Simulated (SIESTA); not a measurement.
**In2SbAs under changes of volume**

One of the cells (33.685 Å³/atom); the others are scaled copies at fixed shape and fractional positions:

```xyz
4
Lattice="2.2849 1.3192 7.4504 -2.2849 1.3192 7.4504 0.0000 -2.6383 7.4504" Properties=species:S:1:pos:R:3 pbc="T T T"
Sb    0.0000    0.0000   13.9626
In    0.0000    0.0000   11.0668
In    0.0000    0.0000    0.1098
As    0.0000    0.0000    2.7998
```

The cell comes from a database or a generator and needn't be the stable form of this composition.

* Program: SIESTA 5.4.2
* Functional: PBEsol
* Potentials or basis: PseudoDojo 0.4 standard (PBEsol files)
* Basis: DZP (energy shift 0.003 Ry; two zetas on semicore shells)
* Grid cutoff: 500 Ry
* Energy shift: 0.003 Ry
* k mesh: 7 × 7 × 7
* Occupations: fermi-dirac, width 0.05 eV
* Spin: no spin polarisation

```csv
volume (Å³/atom),energy over the lowest point (meV/atom),pressure (GPa),largest force (eV/Å)
31.043,0.91,0.8,0.101
31.703,0.00,-0.3,0.073
32.364,?,?,?
33.685,20.54,-2.7,0.054
34.345,33.29,-3.4,0.057
35.006,48.56,-4.0,0.052
```

Q: What does the run at 32.364 Å³/atom give?

A: Energy over the lowest point 3.19 meV/atom; pressure -1.2 GPa; largest force 0.050 eV/Å.

Worked out: A Birch-Murnaghan fit of order 3 (a polynomial in V^(-2/3)) to the other rows has its minimum at 31.50 Å³/atom with B0 = V·E''(V) = 51 GPa and B' = 5.9 at fixed shape and positions, which overstates the stiffness. It gives 3.36 meV/atom at 32.364 Å³/atom, against the run's 3.19, and -dE/dV = -1.3 GPa, against -1.2.

Energies are extrapolated to zero smearing.

Caveats: the basis of atomic orbitals isn't converged, which shifts pressures, moduli and gaps.

Run times: 6 timed runs behind this (PBEsol single point; inputs of 4 atoms) needed 4.5 to 5.1 min of wall time each (median 4.7 min), on one thread of Arm Neoverse V1. Launch command of the longest: `siesta In2SbAs.fdf > In2SbAs.out 2>&1`. The hosts were shared, so the times are rough.
